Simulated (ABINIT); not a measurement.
The system is Ti2C.

```xyz
3
Lattice="1.5407 0.8895 4.8138 -1.5407 0.8895 4.8138 0.0000 -1.7790 4.8138" Properties=species:S:1:pos:R:3 pbc="T T T"
Ti    0.0000    0.0000   10.8960
Ti    0.0000    0.0000    3.5453
C     0.0000    0.0000    7.2207
```

The cell comes from a database or a generator and needn't be the stable form of this composition.

Base run:

| Property | Result |
| --- | --- |
| Program | ABINIT 10.8.3 (patched build) |
| Functional | r2SCAN |
| Potentials or basis | JTH PAW PBE v2.0 |
| Cutoff | 626 eV |
| k mesh | 10 × 10 × 10 |
| Occupations | fermi-dirac, width 0.05 eV |
| Spin | no spin polarisation |

Its results: band gap on the k mesh none (metal or under the smearing width); pressure 3.2 GPa; largest force 0.044 eV/Å.

Q: After a change of settings the same cell gave: band gap on the k mesh none (metal or under the smearing width); pressure 0.8 GPa; largest force 0.036 eV/Å. Which change was it?
A. functional from r2SCAN to PW91
B. functional from r2SCAN to SCAN
C. functional from r2SCAN to RPBE
D. functional from r2SCAN to PBEsol

A: A.

Caveats: the PAW data sets were made with another functional, which shifts forces and pressure a little.

Cost: 11 timed runs behind this (inputs of 3 atoms) took 4.2 to 16 min of wall time each (median 4.4 min), on one thread of Arm Neoverse V1. For example: PBEsol single point, 4.2 min; RPBE single point, 4.4 min; PW91 single point, 4.5 min; r2SCAN single point, 16 min. The times give a sense of scale, and aren't a controlled comparison. The hosts were shared, so the times are rough.
